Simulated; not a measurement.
## TiAl3: the effect of functional

Crystal: TiAl3.

```
Ti Al
1.0
    -1.87209    1.87209    4.19328
     1.87209   -1.87209    4.19328
     1.87209    1.87209   -4.19328
Ti Al
1 3
Direct
  0.00000 0.00000 0.00000
  0.25000 0.75000 0.50000
  0.75000 0.25000 0.50000
  0.50000 0.50000 0.00000
```

The cell comes from a database or a generator and needn't be the stable form of this composition.

The cell isn't the ideal one: volume scaled by 0.94.

Alike in all runs:

| Property | Result |
| --- | --- |
| Program | unnamed code |
| Task | single point |
| Potentials or basis | all-electron LAPW, scalar-relativistic |
| Basis error allowed | 0.002 eV/atom |
| k mesh | 10 × 10 × 10 |
| Occupations | fermi-dirac, width 0.05 eV |
| Spin | no spin polarisation |

| functional | cutoff | pressure (GPa) |
| --- | --- | --- |
| LDA | 206 eV (chosen from the basis error) | ? |
| PBEsol | 205 eV (chosen from the basis error) | 7.1 |
| r2SCAN | 205 eV (chosen from the basis error) | 8.2 |

Task: What does the run with functional LDA give?

Result: Pressure 3.7 GPa.

Wall times with 4 atoms in the input: PBEsol single point, 47 s; LDA single point, 52 s; r2SCAN single point, 55 s. They ran on 2 threads of Intel Xeon at 2.5 GHz (Skylake/Cascade Lake). The times give a sense of scale, and aren't a controlled comparison. The hosts were shared with other jobs. The program was a development build.
